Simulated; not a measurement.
The system is YbMn2Sb2.

```
Yb Sb Mn
1.0
     4.52200    0.00000    0.00000
    -2.26100    3.91617    0.00000
     0.00000    0.00000    7.43900
Yb Sb Mn
1 2 2
Direct
  0.00000 0.00000 0.00000
  0.66667 0.33333 0.74000
  0.33333 0.66667 0.26000
  0.66667 0.33333 0.38000
  0.33333 0.66667 0.62000
```

Alike in all runs: program unnamed; functional PBE; potentials or basis built-in PAW; cutoff 420 eV (not typed: the program's choice for these potentials); k mesh 7 × 7 × 4; occupations fermi-dirac, width 0.05 eV.

The same cell was started in several ways:

```tsv
start	free energy over the lowest (meV/atom)	net moment (μB)	site or absolute moments (μB)	gap
collinear spin, random start of up to 1.49 μB	116.6	-8.53	Yb -0.03; Sb +0.02; Mn -3.88	none (metal or under the smearing width)
collinear spin, ferrimagnetic start of up to 4 μB	0.0	0.00	Yb -0.00; Sb -0.00, +0.00; Mn -3.84, +3.84	none (metal or under the smearing width)
collinear spin, antiferromagnetic start of up to 4 μB	0.0	0.00	Yb +0.00; Sb -0.00, +0.00; Mn -3.84, +3.84	none (metal or under the smearing width)
collinear spin, ferromagnetic start of up to 4 μB	116.6	8.53	Yb +0.03; Sb -0.02; Mn +3.88	none (metal or under the smearing width)
no spin polarisation	593.3	-	-	none (metal or under the smearing width)
```

The spin-polarised runs without a constraint all converged, yet they end up to 117 meV/atom apart: a converged run can sit in a state that isn't the lowest. Allowing spin polarisation gains 593 meV/atom. A still lower state may exist.

Caveats: without U or exact exchange the f levels are misplaced, which can close gaps and shift moments and volumes; spin-orbit coupling is left out, which moves the levels of the heavy elements (some runs); the magnetic or orbital state may not be the lowest (some runs); forces of over 1 eV/Å show positions far from the minimum, so gaps and moduli don't describe the material at rest (some runs).

Time and hardware: 5 timed runs behind this (PBE single point; inputs of 5 atoms) took 27 to 62 s of wall time each (median 51 s), on 2 threads of Arm Neoverse V1. Launch command: `dft run input.yaml --threads 2 --pin off --max-ram 5632MiB --backend cpu --events-out ev --progress --plain --runs-dir out`. The hosts were shared, so the times are rough. The program was a development build.
